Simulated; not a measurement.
HfS2:

```
Hf S
1.0
     3.63966    0.00000    0.00000
    -1.81983    3.15204    0.00000
     0.00000    0.00000    6.05556
Hf S
1 2
Direct
  0.00000 0.00000 0.00000
  0.33333 0.66667 0.23605
  0.66667 0.33333 0.76395
```

The cell is a database's computed one.

- Program: an electronic-structure code
- Task: relaxation of cell and atoms
- Functional: PBEsol
- Dispersion: D4
- Potentials or basis: built-in PAW
- Cutoff: 420 eV (not typed: the program's choice for these potentials)
- k mesh: 8 × 8 × 5
- Occupations: fermi-dirac, width 0.05 eV
- Spin: no spin polarisation

At the start: volume 23.16 Å³/atom.

**Question.** Where does the relaxation end?

**Answer.** It ends after 6 steps and the volume is 21.08 Å³/atom (-9.0 %); space group P-3m1 (No. 164, to 0.05 Å).

Step by step:
```
step  energy change (eV)  largest force (eV/Å)  volume (Å³)
   1              0.0000                0.0111        69.47
   2             -0.0097                0.2655        62.31
   3             -0.0428                0.0326        64.32
   4             -0.0457                0.0107        63.28
   5             -0.0458                0.0002        63.25
   6             -0.0450                0.0002        63.25
```

Final structure:
```
Hf S
1.0
     3.57273    0.00000    0.00000
    -1.78636    3.09407    0.00000
     0.00000    0.00000    5.72183
Hf S
1 2
Direct
  0.00000 0.00000 0.00000
  0.33333 0.66667 0.25411
  0.66667 0.33333 0.74589
```

Caveat: the plane-wave basis is chosen anew once the cell has moved, so the energies of steps on either side of that aren't comparable; the PAW data sets come from PBE, with cores solved anew for the run's functional, which leaves a small shift of forces and pressure.

Time and hardware: the PBEsol+D4 cell relaxation behind this (3 atoms in its input) took 21 s on 2 threads of Intel Xeon at 2.7 GHz, with a peak memory of 0.43 GiB. Command: `dft run input.yaml --threads 2 --pin off --max-ram 5632MiB --backend cpu --events-out ev --progress --plain --runs-dir out`. The host was shared, and the program was a development build.
